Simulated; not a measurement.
Input for the program (plane-wave DFT, PAW):

```yaml
crystal:
  lattice:
    - [3.5800130197, 0.0, 0.0]
    - [0.0, 3.5800130197, 0.0]
    - [0.0, 0.0, 3.5800130197]
  atoms:
    - { symbol: Li, position: [0.0, 0.0, 0.0] }
    - { symbol: Mg, position: [0.5, 0.5, 0.5] }
basis:
  ecutwfc: 500
kpoints:
  mp_grid: { grid: [12, 12, 12] }
hamiltonian:
  xc: r2scan
scf:
  occupations: { method: gaussian, width: 0.1 }
output:
  forces: true
  stress: true
  eigenvalues: true
```

Command:
```bash
dft run input.yaml --threads 1 --pin off --max-ram 1331MiB --backend cpu --events-out ev --progress --plain --runs-dir out
```

These are results of DFT r2SCAN, scalar-relativistic, plane waves, PAW, not measurements.

Part of what the program printed, abridged (final results; tables in files aren't shown):

```
SCF 1 converged in 6 iterations: F = -2131.594356 eV  dr2 = 2.43e-11
SCF converged after 6 iterations
Free energy (F): -2131.594356 eV
Harris-Foulkes:  -2131.594356 eV  (|F-HF|=1.27e-11)
Internal energy: -2131.590963 eV  (E = F + TS)
E sigma→0 (E₀):  -2131.592660 eV
Entropy (-TS):   -0.003394 eV (-1.697 meV/atom)
Fermi energy:    2.997959 eV
--- Per-component energies (eV) ---
  E_band       = -486.796693
  E_kinetic    = 94.541200
  E_local      = -1896.217537  (includes V_loc(G=0)·N_el)
  E_nonlocal   = 62.656467
  E_hartree    = 680.095472
  E_xc         = -35.453840
  E_vxc        = -51.282699  (∫ρ·V_xc dr)
  E_paw        = -318.450469  (= ΣΔE_a)
  E_vpaw       = -60.014393  (= ΣTr[D̂ρ^β])
  E_aug_tail   = -0.000099  (compensation charges beyond the density's cutoff)
  E_vtau       = 3.329444  (kinetic-family band-sum trace: ∫τ·v_τ [+ j·A + Jᵃ·Aᵃ] dr)
  E_ewald      = -718.735948
  E_core_change = -0.026208  (= ΣΔE_core)
  E_smearing   = -0.003394  (= −TS)
--- Forces (eV/Å), atoms counted from 1 ---
  atom   1  Li     0.00000000     0.00000000     0.00000000
  atom   2  Mg     0.00000000     0.00000000     0.00000000
--- Stress (GPa, compression-positive) ---
       -2.675768       0.000000       0.000000
        0.000000      -2.675768       0.000000
        0.000000       0.000000      -2.675768
  P = ⅓ Tr σ = -2.6758 GPa (-26.758 kbar)
--- Band table (eV; the first three rows and the last of 84) ---
  k-point 0: bands = ["-76.1203", "-44.8427", "-41.2130", "-41.2130", "-41.2130", "-2.6034", "8.0569", "8.0569", "8.0569", "8.8775", "8.8775"]
  k-point 1: bands = ["-76.1203", "-44.8427", "-41.2133", "-41.2130", "-41.2130", "-2.5248", "6.7879", "8.1368", "8.1368", "8.9618", "10.1521"]
  k-point 2: bands = ["-76.1202", "-44.8425", "-41.2141", "-41.2129", "-41.2129", "-2.2900", "5.2691", "8.3763", "8.3763", "9.2138", "11.5790"]
  k-point 83: bands = ["-76.1197", "-44.8396", "-41.2167", "-41.2167", "-41.2167", "5.4240", "5.4240", "5.4240", "5.4863", "5.4863", "5.4863"]
```

Self-consistency was reached.

Cost: the r2SCAN single point behind this (2 atoms in its input) took 5.4 s of wall time on one thread (processor not recorded). The program was a development build.
